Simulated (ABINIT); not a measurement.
# PbI2 (P-3m1) in ABINIT: settings compared, part 2 of 2

ABINIT 10.8.3 (patched build). The steps go on from the part before.

## 3. Band structure, PBE

Contents of run.abi:

```
# Datasets: ground state, then fixed potential
ndtset 2

# Pseudopotentials
pp_dirpath "./"
pseudos "Pb.GGA_PBE-JTH.xml, I.GGA_PBE-JTH.xml"

# Structure
acell 3*1.0
rprim
     8.6077024977     0.0000000000     0.0000000000
    -4.3038512488     7.4544890311     0.0000000000
     0.0000000000     0.0000000000    13.1846191715
ntypat 2
znucl 82 53
natom 3
typat 1 2 2
xred
     0.0000000000     0.0000000000     0.0000000000
     0.6666666667     0.3333333333     0.7350000000
     0.3333333333     0.6666666667     0.2650000000

# Plane-wave basis
ecut 598.650497 eV
pawecutdg 44.0
pawxcdev 0

# Exchange and correlation
ixc 11

# Bands and occupations
occopt 3
tsmear 0.00183747

# SCF cycle
nstep 100

# Output
iomode 3
prtwf 0
prteig 0
prtebands 0
enunit 1
prtden1 1

# Dataset 1
kptopt1 1
ngkpt1 7 7 4
nshiftk1 1
shiftk1 0.0 0.0 0.0
nband1 18
tolvrs1 1.0e-9

# Dataset 2: bands along G-M-K-G-A-L-H-A
iscf2 -2
getden2 1
nband2 24
nbdbuf2 4
tolwfr2 1.0e-11
kptopt2 -7
ndivsm2 6
prteig2 1
prtvol2 -3
kptbounds2
     0.0000000000     0.0000000000     0.0000000000
     0.5000000000     0.0000000000     0.0000000000
     0.3333333333     0.3333333333     0.0000000000
     0.0000000000     0.0000000000     0.0000000000
     0.0000000000     0.0000000000     0.5000000000
     0.5000000000     0.0000000000     0.5000000000
     0.3333333333     0.3333333333     0.5000000000
     0.0000000000     0.0000000000     0.5000000000
```

Potentials or basis: JTH PAW PBE v2.0.

Started as:

```console
mpirun --bind-to none -np 4 abinit run.abi > log 2>&1
```

run.abo:

```text
.Version 10.8.3 of ABINIT
 DATASET    1 : space group P-3 m 1 (#164); Bravais hP (primitive hexag.)
================================================================================
 Values of the parameters that define the memory need for DATASET  1.
     intxc =       0    ionmov =       0      iscf =      17    lmnmax =      18
     lnmax =       6     mgfft =      60  mpssoang =       3    mqgrid =    3937
     natom =       3  nloc_mem =       2    nspden =       1   nspinor =       1
    nsppol =       1      nsym =      12    n1xccc =       1    ntypat =       2
    occopt =       3   xclevel =       2
       mpw =        4190          nfft =       96000          nkpt =          28
Pmy_natom=         1
 PAW method is used; the additional fine FFT grid is defined by:
   mgfftf=        80    nfftf =    233280
================================================================================
================================================================================

 DATASET    2 : space group P-3 m 1 (#164); Bravais hP (primitive hexag.)
================================================================================
 Values of the parameters that define the memory need for DATASET  2.
     intxc =       0    ionmov =       0      iscf =      -2    lmnmax =      18
     lnmax =       6     mgfft =      60  mpssoang =       3    mqgrid =    3937
     natom =       3  nloc_mem =       2    nspden =       1   nspinor =       1
    nsppol =       1      nsym =      12    n1xccc =       1    ntypat =       2
    occopt =       3   xclevel =       2
       mpw =        4194          nfft =       96000          nkpt =          65
Pmy_natom=         1
 PAW method is used; the additional fine FFT grid is defined by:
   mgfftf=        80    nfftf =    233280
================================================================================
================================================================================

--------------------------------------------------------------------------------
------------- Echo of variables that govern the present computation ------------
--------------------------------------------------------------------------------
 -outvars: echo values of preprocessed input variables --------
            acell      1.0000000000E+00  1.0000000000E+00  1.0000000000E+00 Bohr
              amu      2.07200000E+02  1.26904470E+02
             ecut      2.20000000E+01 Hartree
           enunit           1
           getden1          0
           getden2          1
             iscf1         17
             iscf2         -2
              ixc          11
           jdtset        1    2
           kptopt1          1
           kptopt2         -7
         kptrlatt        7    0    0      0    7    0      0    0    4
          kptrlen1     5.27384767E+01
          kptrlen2     3.00000000E+01
            natom           3
            nband1         18
            nband2         24
           nbdbuf1          0
           nbdbuf2          4
           ndtset           2
           ndivsm1          0
           ndivsm2          6
            ngfft          40      40      60
          ngfftdg          54      54      80
             nkpt1         28
             nkpt2         65
            nstep         100
             nsym          12
           ntypat           2
[... 802 lines left out ...]
 -1.1500E-01 -8.7231E-02 -5.5497E-03  2.9504E-02  2.9504E-02  1.4915E-01
  1.8373E-01  1.8373E-01  2.1013E-01  2.2629E-01  2.4504E-01  2.9665E-01

--- !ResultsGS
iteration_state: {dtset: 2, }
comment   : Summary of ground state results
lattice_vectors:
- [  8.6077025,   0.0000000,   0.0000000, ]
- [ -4.3038512,   7.4544890,   0.0000000, ]
- [  0.0000000,   0.0000000,  13.1846192, ]
lattice_lengths: [   8.60770,    8.60770,   13.18462, ]
lattice_angles: [ 90.000,  90.000, 120.000, ] # degrees, (23, 13, 12)
lattice_volume:   8.4600459E+02
convergence: {deltae:  0.000E+00, res2:  0.000E+00, residm:  9.993E-12, diffor:  0.000E+00, }
etotal    :  -8.46049653E+01
entropy   :   0.00000000E+00
fermie    :  -4.56026884E-02
cartesian_stress_tensor: null
pressure_GPa: null
xred      :
- [  0.0000E+00,   0.0000E+00,   0.0000E+00, Pb]
- [  6.6667E-01,   3.3333E-01,   7.3500E-01,  I]
- [  3.3333E-01,   6.6667E-01,   2.6500E-01,  I]
cartesian_forces: null
force_length_stats: {min: null, max: null, mean: null, }
...

 Integrated electronic density in atomic spheres:
 ------------------------------------------------
 Atom  Sphere_radius  Integrated_density
    1        2.40264         11.31423618
    2        2.30022          3.98927608
    3        2.30022          3.98927608

================================================================================

 ----iterations are completed or convergence reached----

 Mean square residual over all n,k,spin=   53.012E-13; max=  99.926E-13
 reduced coordinates (array xred) for    3 atoms
       0.000000000000      0.000000000000      0.000000000000
       0.666666666667      0.333333333333      0.735000000000
       0.333333333333      0.666666666667      0.265000000000

 cartesian coordinates (angstrom) at end:
    1      0.00000000000000     0.00000000000000     0.00000000000000
    2      2.27749999847157     1.31491523716945     5.12809499651560
    3      0.00000000001764     2.62983047433890     1.84890499874372
 length scales=  1.000000000000  1.000000000000  1.000000000000 bohr
              =  0.529177210544  0.529177210544  0.529177210544 angstroms
 Eigenvalues (   eV  ) for nkpt=  65  k points:
 kpt#   1, nband= 24, wtk=  1.00000, kpt=  0.0000  0.0000  0.0000 (reduced coord)
 -18.48508  -18.48508  -18.47495  -18.46598  -18.46598  -14.60301  -13.85393   -9.27404
  -3.53473   -3.40421   -3.40421   -3.30693   -3.30693   -3.08573    0.08510    0.99926
   0.99926    4.04871    5.17570    5.58433    5.61878    5.61878    6.41025    6.41034
 kpt#   2, nband= 24, wtk=  1.00000, kpt=  0.0455  0.0000  0.0000 (reduced coord)
 -18.48582  -18.48477  -18.47470  -18.46620  -18.46591  -14.59340  -13.84927   -9.27965
  -3.79859   -3.48308   -3.41431   -3.24909   -3.14865   -3.03825    0.14276    0.94355
   1.01479    4.15474    5.13260    5.17558    5.62957    5.86580    6.32833    6.49704
 kpt#   3, nband= 24, wtk=  1.00000, kpt=  0.0909  0.0000  0.0000 (reduced coord)
 -18.48805  -18.48388  -18.47396  -18.46679  -18.46566  -14.56491  -13.83579   -9.29701
  -4.11903   -3.61068   -3.59587   -3.18219   -3.02320   -2.86094    0.29225    0.82537
   1.05783    4.40935    4.72393    5.08690    5.64963    5.84017    6.28135    6.74561
 kpt#   4, nband= 24, wtk=  1.00000, kpt=  0.1364  0.0000  0.0000 (reduced coord)
 -18.49173  -18.48262  -18.47289  -18.46746  -18.46514  -14.51853  -13.81500   -9.32751
  -4.41927   -3.81589   -3.75038   -3.13610   -3.00309   -2.67962    0.43494    0.78668
   1.11864    4.27340    4.77690    4.96442    5.67246    5.91881    6.37348    6.87838
 kpt#   5, nband= 24, wtk=  1.00000, kpt=  0.1818  0.0000  0.0000 (reduced coord)
[... 229 lines left out ...]
  -4.26565   -3.82888   -3.81880   -3.53200   -3.25449   -2.50637    0.37955    1.13834
   1.14521    4.19307    4.38018    5.35139    5.51431    6.23044    7.23664    7.30296
 kpt#  63, nband= 24, wtk=  1.00000, kpt=  0.0556  0.0556  0.5000 (reduced coord)
 -18.48836  -18.48386  -18.47375  -18.46691  -18.46562  -14.39614  -14.05520   -9.13374
  -4.25982   -3.67788   -3.63642   -3.39630   -3.18323   -2.44520    0.15301    0.94789
   0.96756    4.23403    4.48564    5.15981    5.73720    6.17992    6.91011    7.57323
 kpt#  64, nband= 24, wtk=  1.00000, kpt=  0.0278  0.0278  0.5000 (reduced coord)
 -18.48591  -18.48474  -18.47459  -18.46624  -18.46591  -14.42555  -14.07604   -9.09221
  -4.27692   -3.57440   -3.55680   -3.21241   -3.14204   -2.39357   -0.06073    0.83701
   0.84633    4.10843    4.80984    5.03967    5.80680    6.16035    6.68568    7.92218
 kpt#  65, nband= 24, wtk=  1.00000, kpt=  0.0000  0.0000  0.5000 (reduced coord)
 -18.48508  -18.48508  -18.47488  -18.46599  -18.46599  -14.43550  -14.08319   -9.07816
  -4.28475   -3.53674   -3.53674   -3.12921   -3.12921   -2.37369   -0.15102    0.80285
   0.80285    4.05860    4.99947    4.99947    5.71801    6.15757    6.66780    8.07223

== END DATASET(S) ==============================================================
================================================================================

 -outvars: echo values of variables after computation  --------
            acell      1.0000000000E+00  1.0000000000E+00  1.0000000000E+00 Bohr
           etotal1    -8.4604965311E+01
            fcart1    -0.0000000000E+00 -0.0000000000E+00 -0.0000000000E+00
                      -0.0000000000E+00 -0.0000000000E+00 -3.4720386192E-03
                      -0.0000000000E+00 -0.0000000000E+00  3.4720386192E-03
            rprim      8.6077024977E+00  0.0000000000E+00  0.0000000000E+00
                      -4.3038512488E+00  7.4544890311E+00  0.0000000000E+00
                       0.0000000000E+00  0.0000000000E+00  1.3184619171E+01
           strten1    -6.1699784678E-05 -6.1699784427E-05 -6.4306499497E-05
                       0.0000000000E+00  0.0000000000E+00 -4.9392870386E-14
           xangst      0.0000000000E+00  0.0000000000E+00  0.0000000000E+00
                       2.2774999985E+00  1.3149152372E+00  5.1280949965E+00
                       1.7639193229E-11  2.6298304743E+00  1.8489049987E+00
             xred      0.0000000000E+00  0.0000000000E+00  0.0000000000E+00
                       6.6666666667E-01  3.3333333333E-01  7.3500000000E-01
                       3.3333333333E-01  6.6666666667E-01  2.6500000000E-01
 Calculation completed.
```

Wall time 68 s (4 MPI ranks of Arm Neoverse V2, shared host); peak memory 0.64 GiB.

Results:

- Free energy: -2302.2184 eV
- Pressure: 1.8 GPa
- Largest force: 0.179 eV/Å
- Band gap on the k mesh: 2.22 eV, direct
- Band gap along the path: 2.22 eV, direct
- Valence electrons inside the program's atomic spheres: Pb 11.31; I 3.99

Forces on the atoms (eV/Å):
```
Pb   0.000  0.000  0.000
I    0.000  0.000 -0.179
I    0.000  0.000  0.179
```

Levels at the corners of the path, in eV from the valence-band top:
```
point  band 12  band 13  band 14  band 15  band 16  band 17
    Γ    -0.93    -0.93    -0.71     2.46     3.37     3.37
    M    -1.57    -0.78    -0.38     2.86     3.70     4.75
    K    -1.62    -1.62    -0.70     4.32     4.32     4.59
    Γ    -0.93    -0.93    -0.71     2.46     3.37     3.37
    A    -0.76    -0.76     0.00     2.22     3.18     3.18
    L    -1.35    -1.14    -0.66     3.23     3.73     4.17
    H    -0.77    -0.77    -0.09     3.37     3.37     4.17
    A    -0.76    -0.76     0.00     2.22     3.18     3.18
```

Caveat: spin-orbit coupling is left out, which as a rule narrows the gap of such compounds by several tenths of an eV; this functional lacks dispersion, which binds the layers, so the pressure and a relaxed spacing across them are unreliable.

## 4. Band structure, TB-mBJ

Edit run.abi of step 3 so:

```diff
@@ -5,3 +5,3 @@
 pp_dirpath "./"
-pseudos "Pb.GGA_PBE-JTH.xml, I.GGA_PBE-JTH.xml"
+pseudos "Pb.LDA_PW-JTH.xml, I.LDA_PW-JTH.xml"
 
@@ -23,8 +23,9 @@
 # Plane-wave basis
-ecut 598.650497 eV
-pawecutdg 44.0
-pawxcdev 0
+ecut 707.496042 eV
+pawecutdg 48.0
 
 # Exchange and correlation
-ixc 11
+ixc -208012
+usekden 1
+pawxcdev 0
 
@@ -36,2 +37,5 @@
 nstep 100
+diemix 0.3
+optforces 0
+optstress 0
 
@@ -44,2 +48,3 @@
 prtden1 1
+prtkden1 1
 
@@ -51,3 +56,3 @@
 nband1 18
-tolvrs1 1.0e-9
+tolvrs1 1.0e-7
 
@@ -56,2 +61,3 @@
 getden2 1
+getkden2 1
 nband2 24
```

Potentials or basis: JTH PAW LDA v2.0.

Started as:

```console
mpirun --bind-to none -np 4 abinit run.abi > log 2>&1
```

It took 6.8 min on 4 MPI ranks of Arm Neoverse V2, shared host; peak memory 0.92 GiB.

Results (log left out):

* Band gap on the k mesh: 2.95 eV, direct
* Band gap along the path: 2.95 eV, direct
* Valence electrons inside the program's atomic spheres: Pb 11.30; I 4.03

Levels at the corners of the path, in eV from the valence-band top:
```tsv
point	band 10	band 11	band 12	band 13	band 14	band 15	band 16	band 17	band 18	band 19
Γ	-1.13	-1.05	-1.05	-0.99	-0.78	3.10	3.81	3.81	7.53	8.11
M	-2.33	-2.10	-1.50	-0.91	-0.38	3.48	4.12	5.12	5.85	8.96
K	-2.44	-2.28	-1.61	-1.61	-0.60	4.72	4.72	4.97	7.26	7.85
Γ	-1.13	-1.05	-1.05	-0.99	-0.78	3.10	3.81	3.81	7.53	8.11
A	-1.25	-1.25	-0.89	-0.89	0.00	2.95	3.63	3.63	7.22	7.87
L	-1.90	-1.70	-1.31	-1.23	-0.66	3.81	4.23	4.55	6.45	8.59
H	-2.88	-2.58	-0.88	-0.88	-0.09	3.91	3.91	4.60	8.07	8.45
A	-1.25	-1.25	-0.89	-0.89	0.00	2.95	3.63	3.63	7.22	7.87
```

Caveat: the constant c of TB-mBJ comes from the pseudo density here, which moves gaps by up to 0.3 eV between sets of potentials; the PAW data sets were made with another functional, which shifts forces and pressure a little; spin-orbit coupling is left out, which as a rule narrows the gap of such compounds by several tenths of an eV.

## 5. Overview

| level | potentials or basis | cutoff (eV) | fine-grid cutoff | gap on the mesh (eV) | pressure (GPa) | largest force (eV/Å) |
| --- | --- | --- | --- | --- | --- | --- |
| r2SCAN | JTH PAW PBE v2.0 | 707 | 1306.15 eV | 2.62 | 1.2 | 0.13 |
| PBE | JTH PAW PBE v2.0 | 599 | 1197.3 eV | 2.22 | 1.8 | 0.18 |
| TB-mBJ | JTH PAW LDA v2.0 | 707 | 1306.15 eV | 2.95 | - | - |

Alike in all rows: task band structure; no spin polarisation; cell as given; k mesh 7 × 7 × 4; smearing fermi-dirac 0.05 eV.

Caveats: spin-orbit coupling is left out, which as a rule narrows the gap of such compounds by several tenths of an eV; the PAW data sets were made with another functional, which shifts forces and pressure a little (some runs); totals of a meta-GGA on PAW files have another zero than those of a GGA (some runs); this functional lacks dispersion, which binds the layers, so the pressure and a relaxed spacing across them are unreliable (some runs); the constant c of TB-mBJ comes from the pseudo density here, which moves gaps by up to 0.3 eV between sets of potentials (some runs).

Total energies depend on the potentials used, so only differences within one code and one set of settings carry meaning.
